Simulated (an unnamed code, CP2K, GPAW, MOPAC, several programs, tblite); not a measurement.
Many methods on one cell: CdIn2Se4 (I-4)

CdIn2Se4 (I-4) from a database structure, relaxed with r2SCAN in the unnamed code, was computed with several methods. The symmetry is I-4 (No. 82, tetragonal); conventional cell a = 5.941 Å, c = 11.659 Å, 29.40 Å³ an atom. Cd has 4 Se at 2.67 Å; In has 4 Se at 2.61 Å; Se has 2 In at 2.61 Å and 1 Cd at 2.67 Å. Spin-unpolarised throughout; all numbers are computed.

```
Cd In Se
1.0
    -2.97065    2.97065    5.82930
     2.97065   -2.97065    5.82930
     2.97065    2.97065   -5.82930
Cd In Se
1 2 4
Cartesian
  0.0000 0.0000 0.0000
  0.0000 0.0000 5.8293
  2.9706 0.0000 2.9146
  1.4092 4.3276 1.5852
  1.3570 1.5614 4.2441
  1.6137 1.4092 -1.5852
  1.5614 -1.3570 7.4145
```

Gaps and times are for a single point on this cell; volume and bulk modulus come from each method's own relaxation or energy curve at fixed shape, which is too stiff where a cell has free coordinates or axes. Times are rough, from shared hosts (Arm Neoverse V2), and each method has its own mesh and cell size. A double dagger marks a value from a curve with shape and coordinates held. A star marks a curve whose lowest point is an end point. PM6 (MOPAC), PM7 (MOPAC), GFN2-xTB (tblite) treat a cluster of cells at its zone centre, which samples few k points: where these miss a band edge, the gap comes out too large for that reason alone. Gaps from k meshes are read at a limited set of points (mesh, symmetry points, PBE's band edges), so each method's own least gap may be somewhat smaller. xTB and the PM methods were fitted mostly to molecules, and can miss a solid's gap by electronvolts. Minimal bases can be far off for gaps. GLLB-SC's gap includes the derivative discontinuity. d marks a direct gap, i an indirect one (no mark: not told apart), a dash a value that wasn't computed or didn't pass its checks.

| method | kind | gap (eV) | own volume (Å³/atom) | bulk modulus (GPa) | atoms computed | processor time |
| --- | --- | --- | --- | --- | --- | --- |
| PM6 (MOPAC) | semi-empirical | 3.41 | – | – | 56 | – |
| PM7 (MOPAC) | semi-empirical | 5.79 | 30.03‡ | 63‡ | 56 | – |
| GFN2-xTB (tblite) | tight binding | 2.02 | 29.19‡ | 38‡ | 56 | – |
| light PBE (260 eV, its own mesh) | light plane-wave | 1.02 d | – | – | 7 | 5.7 s |
| PBE/SZV (CP2K) | small basis | 1.09 d | 32.85*‡ | – | 7 | – |
| PBE/DZVP (CP2K) | small basis | 1.03 d | 30.74‡ | 46‡ | 7 | – |
| PBE | semilocal | 1.03 d | 30.37 | 46‡ | 7 | 52 s |
| r2SCAN | semilocal | 1.46 d | 29.40 | 53‡ | 7 | 110 s |
| GLLB-SC (GPAW) | model potential | 2.00 | – | – | 7 | – |

Against r2SCAN (1.46 eV) the nearest gap at the points sampled is that of PBE/SZV (CP2K) (-0.37 eV) and the farthest that of PM7 (MOPAC) (+4.33 eV). r2SCAN is only a yardstick of convenience: semilocal gaps usually lie below measured ones, which GLLB-SC and hybrids aim to mend.

Volumes against r2SCAN's: PBE +3.3 %.

Runs without a result: GFN1-xTB (tblite) (single point).

Spin-orbit coupling is left out, which matters wherever the heavy atoms make up the band edges.
